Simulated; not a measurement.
Input and command of a calculation (plane waves; scalar-relativistic PAW potentials unless the input names others):

```yaml
crystal:
  lattice:
    - [5.4326046676, 0.0, 0.0]
    - [0.0, 5.4326046676, 0.0]
    - [0.0, 0.0, 5.4326046676]
  atoms:
    - { symbol: v, position: [0.0, 0.0, 0.0] }
    - { symbol: Cu, position: [0.5, 0.0, 0.0] }
    - { symbol: Cu, position: [0.0, 0.5, 0.0] }
    - { symbol: Cu, position: [0.0, 0.0, 0.5] }
    - { symbol: S, position: [0.2355720147, 0.2355720147, 0.2355720147] }
    - { symbol: S, position: [0.2355720147, 0.7644279853, 0.7644279853] }
    - { symbol: S, position: [0.7644279853, 0.7644279853, 0.2355720147] }
    - { symbol: S, position: [0.7644279853, 0.2355720147, 0.7644279853] }
basis:
  ecutwfc: 420
kpoints:
  mp_grid: { grid: [6, 6, 6] }
hamiltonian:
  xc: pbe
scf:
  occupations: { method: gaussian, width: 0.02 }
  max_iter: 75
output:
  forces: true
  eigenvalues: true
  stress: true
```

```bash
dft run input.yaml --threads 1 --pin off --max-ram 2560MiB --backend cpu --events-out ev --progress --plain --runs-dir out
```

Question: What will the program do with this input?

Answer: The program refuses it, because of an unknown element (crystal.atoms[0].symbol: "V" → "v"). With the sound run's settings it is accepted.

Abridged log:
```
Error: YAML parse error: error: line 7 column 17: `v` is not an element symbol (H … Og, case-exact)
 --> <input>:7:17
  |
5 |     - [0.0, 0.0, 5.4326046676]
6 |   atoms:
7 |     - { symbol: v, position: [0.0, 0.0, 0.0] }
  |                 ^ `v` is not an element symbol (H … Og, case-exact)
8 |     - { symbol: Cu, position: [0.5, 0.0, 0.0] }
9 |     - { symbol: Cu, position: [0.0, 0.5, 0.0] }
  |
```